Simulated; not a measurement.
**Structure relaxation of ZnSnO3**

Theory: DFT PBE, scalar-relativistic, plane waves, PAW. Cutoff 420 eV, Γ-centred k mesh, Gaussian smearing, no spin polarisation in the final step.

This is the end of a relaxation of cell and atoms.

```
Zn Sn O
1.0
     2.68585    1.55068    4.75933
    -2.68585    1.55068    4.75933
     0.00000   -3.10135    4.75933
Zn Sn O
2 2 6
Direct
  0.63360 0.63360 0.63360
  0.36640 0.36640 0.36640
  0.84979 0.84979 0.84979
  0.15021 0.15021 0.15021
  0.24009 0.55464 0.94953
  0.55464 0.94953 0.24009
  0.94953 0.24009 0.55464
  0.75991 0.44536 0.05047
  0.05047 0.75991 0.44536
  0.44536 0.05047 0.75991
```

The zero of energy is the elements' standard structures at the same level (O₂ as a molecule); no fitted shifts are applied.

(1) What space group does it have?

(2) How far does it lie from the elements in energy?

(3) Is it a metal?

Answers

(1) R-3 (No. 148). Conventional cell: a = 5.372 Å, c = 14.278 Å. Zn is coordinated by 3 O at 2.05 Å and 3 O at 2.34 Å; Sn is coordinated by 6 O at 2.07–2.14 Å; O is coordinated by 1 Zn at 2.05 Å, 2 Sn at 2.07–2.14 Å and 1 Zn at 2.34 Å.

(2) -1.480 eV/atom.

(3) No, the gap on the 6×6×6 mesh is 1.35 eV.

The final run used a 6×6×6 mesh on its 10-atom cell and 0.02 eV smearing.

Cost: 2 runs of about 3.1 core-minutes in all, on Intel Xeon Platinum 8259CL (Skylake/Cascade Lake) (shared hosts).